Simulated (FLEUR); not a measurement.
RbAu under changes of volume

One of the cells (34.410 Å³/atom); the others are scaled copies at fixed shape and fractional positions:

```
Au Rb
1.0
     4.09800    0.00000    0.00000
     0.00000    4.09800    0.00000
     0.00000    0.00000    4.09800
Au Rb
1 1
Direct
  0.00000 0.00000 0.00000
  0.50000 0.50000 0.50000
```

* Program: FLEUR MaX-R8.1 (later development tree)
* Functional: PBE
* Potentials or basis: all-electron
* Basis: FLAPW
* Kmax: 4.1 1/bohr
* k mesh: 7 × 7 × 7
* Occupations: fermi-dirac, width 0.05 eV
* Spin: no spin polarisation

| volume (Å³/atom) | energy over the lowest point (meV/atom) | gap on the mesh (eV) |
| --- | --- | --- |
| 32.345 | 25.82 | 1.07 |
| 33.034 | ? | ? |
| 33.722 | 10.82 | 1.09 |
| 34.410 | 5.82 | 1.11 |
| 35.098 | 2.26 | 1.12 |
| 35.786 | 0.00 | 1.13 |

Q: What does the run at 33.034 Å³/atom give?

A: Energy over the lowest point 17.42 meV/atom; gap on the mesh 1.08 eV.

Worked out: A Birch-Murnaghan fit of order 3 (a polynomial in V^(-2/3)) to the other rows has its minimum at 36.84 Å³/atom, just outside them, with B0 = V·E''(V) = 12.4 GPa and B' = 4.5. It gives 17.42 meV/atom at 33.034 Å³/atom, against the run's 17.42. A straight line through the other rows of the gap, of slope 0.614 eV per unit of ln V, gives 1.08 eV, against the run's 1.08.

Energies are extrapolated to zero smearing.

Caveats: spin-orbit coupling is left out, which moves the levels of the heavy elements; an odd mesh through Γ misses points on the zone boundary, where band edges often lie.

Time and hardware: 6 timed runs behind this (PBE equation of state; inputs of 2 atoms) took 75 to 88 s of wall time each (median 81 s), on one thread of Arm Neoverse N1. Launch command: `inpgen -f crystal.txt -profile fastHighL; fleur_MPI`. The hosts were shared with other jobs, which can slow a run.
